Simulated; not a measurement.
**Redistribution: CBrCl3 + C4H8 → C2H3Cl3 + C3H5Br**

Species: CBrCl3 `ClC(Cl)(Cl)Br`, singlet; C4H8 (1-butene) `C=CCC`, singlet; C2H3Cl3 (1,1,1-trichloroethane) `CC(Cl)(Cl)Cl`, singlet; C3H5Br `C=CCBr`, singlet. The partners trade Br for CH3; both sit on C, so the bond types are kept.

Shapes, held fixed at every level: PBE0-D4/def2-TZVP. Flexible molecules stand in one conformer, not always the lowest. Programs: an electronic-structure code. The zero-point and thermal change to 298 K, harmonic and unscaled (PBE0-D4/def2-TZVP), is +1.9 kJ/mol.

**The experiment to reproduce.** Tabulated heats of formation (Active Thermochemical Tables, CRC Handbook of Chemistry and Physics): CBrCl3 -43.0 (ATcT); C4H8 0.0 (ATcT); C2H3Cl3 -144.4 (CRC); C3H5Br +45.2 (CRC) kJ/mol, which give ΔH(298 K) = -56.1 kJ/mol.

```csv
level,kind,ΔH (kJ/mol),computed − measured,core time (all species)
HF/def2-TZVPP,Hartree–Fock,-76.9,-20.7,–
SPW92/def2-TZVPP,LDA,-53.1,+3.1,15 s
B3LYP-D4/def2-TZVPP,global hybrid,-59.0,-2.9,57 s
PBE0-D4/def2-TZVPP,global hybrid,-58.8,-2.7,36 s
r2SCAN0-D4/def2-TZVPP,global hybrid,-63.9,-7.8,58 s
MP2/def2-TZVPP,perturbation theory,-59.7,-3.5,–
CCSD(T)/def2-TZVPP,coupled cluster or CI,-62.8,-6.7,13 min
```

Nearest: PBE0-D4/def2-TZVPP (-2.7); farthest: HF/def2-TZVPP (-20.7). 6 of 7 levels lie within 10 kJ/mol. The heats of C2H3Cl3, C3H5Br come from older tables and can be uncertain by 10 kJ/mol or more. Relativity is left out for Br. Outer-core shells of Br are correlated in most correlated rows, in sets that cover them unevenly. Core time is wall time times threads, on shared x86 and Arm servers, and rough.

Cost: 24 timed runs behind this (inputs of 5 to 12 atoms) took 0.75 s to 1.9 min of wall time each (median 4 s), on 2 to 4 threads of various Arm Neoverse and Intel Xeon processors (where recorded). For example: PBE0-D4/def2-TZVPP single point (4 runs), 1.6 to 3.6 s each; PBE0-D4/def2-TZVP vibrational analysis (4 runs), 61 s to 1.9 min each. The times give a sense of scale, and aren't a controlled comparison. Some hosts were shared, so the times are rough. The program was a development build.
